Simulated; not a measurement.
A run of the program:

input.yaml

```yaml
crystal:
  lattice:
    - [0.0, 3.7711580356, 3.7711580356]
    - [3.7711580356, 0.0, 3.7711580356]
    - [3.7711580356, 3.7711580356, 0.0]
  atoms:
    - { symbol: Ir, position: [0.125, 0.125, 0.625] }
    - { symbol: Ir, position: [0.125, 0.625, 0.125] }
    - { symbol: Ir, position: [0.625, 0.125, 0.125] }
    - { symbol: Ir, position: [0.125, 0.125, 0.125] }
    - { symbol: Ca, position: [0.5, 0.5, 0.5] }
    - { symbol: Ca, position: [0.75, 0.75, 0.75] }
hamiltonian:
  xc: pbe
  pseudopotentials: { kind: paw }
kpoints:
  mp_grid: { grid: [6, 6, 6] }
scf:
  occupations: { method: fermi_dirac, width: 0.05 }
output:
  forces: true
  stress: true
  eigenvalues: true
```

Potentials or basis: built-in PAW.

The run is started by

```bash
$ dft run input.yaml --threads 2 --pin off --max-ram 5120MiB --backend cpu --events-out ev --progress --plain --runs-dir out
```

Hardware: 2 threads of Arm Neoverse V1, on a shared host.

**Question.** Estimate the wall time of this run.

**Answer.** Run time: 2.6 s on 2 threads of Arm Neoverse V1, with other jobs on the host, peak memory 0.4 GiB. Counts: scf iterations 7, plane waves 2085, k points 16, bands 53.
